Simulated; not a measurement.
# KZnP, a database entry at a rescaled volume

```xyz
6
Lattice="2.0339 3.5229 0.0000 -2.0339 3.5229 0.0000 0.0000 0.0000 10.0851" Properties=species:S:1:pos:R:3 pbc="T T T"
P    -0.0002    2.3487    2.5213
P    -0.0002    4.6970    7.5638
Zn   -0.0002    2.3487    7.5638
Zn   -0.0002    4.6970    2.5213
K     0.0000    0.0000    0.0000
K     0.0000    0.0000    5.0426
```

Single point with PBE, no spin polarisation. Cutoff 420 eV, PAW datasets, 7×7×3 Γ-centred k mesh, fermi-dirac filling (width 0.1 eV).

Task: What does the stress say?

Result: The pressure is 1.3 GPa (compression positive), so with the atoms held at these fractions the cell would first expand.

Task: Metal or insulator? Give the gap.

Result: The gap is 0.97 eV, direct at the points sampled. A semilocal functional usually gives too small a gap.

Task: Which element gives electrons and which takes them?

Result: Bader charges in e: K +0.75, Zn +0.39, P -1.13. In the mean K gives up most and P takes most.

Task: Are the atoms at rest?

Result: The forces vanish by the symmetry of the sites.

Origin: a database entry at a rescaled volume.

Timing: the run behind this (6 atoms in its input) needed 62 s of wall time on one thread (processor not recorded). The program was a development build.
